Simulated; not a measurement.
SnAs:

```xyz
2
Lattice="0.0000 2.8405 2.8405 2.8405 0.0000 2.8405 2.8405 2.8405 0.0000" Properties=species:S:1:pos:R:3 pbc="T T T"
Sn    0.0000    0.0000    0.0000
As    2.8405    2.8405    2.8405
```

Base run:

| Quantity | Value |
| --- | --- |
| Program | unnamed code |
| Functional | PBE |
| Potentials or basis | all-electron LAPW, relativistic spinors |
| Cutoff | 228 eV (chosen from the basis error) |
| Basis error allowed | 0.001 eV/atom |
| k mesh | 6 × 6 × 6 |
| Occupations | fermi-dirac, width 0.05 eV |
| Spin | spin-orbit coupling, no magnetisation |

Its results: pressure 4.5 GPa.

Problem. The run is repeated on the same cell with these changes: functional from PBE to PBEsol. What comes out?

Solution. Pressure 1.1 GPa.

PBEsol binds more tightly than PBE, so the same cell stands under less pressure.

Caveats: the k mesh is thin for a metal, which can move the energy by tens of meV per atom.

Of two timed runs behind this (inputs of 2 atoms), the shorter took 64 s of wall time and the longer 80 s, on one thread of Arm Neoverse V1 or Arm Neoverse V2. The hosts were shared with other jobs. The program was a development build.
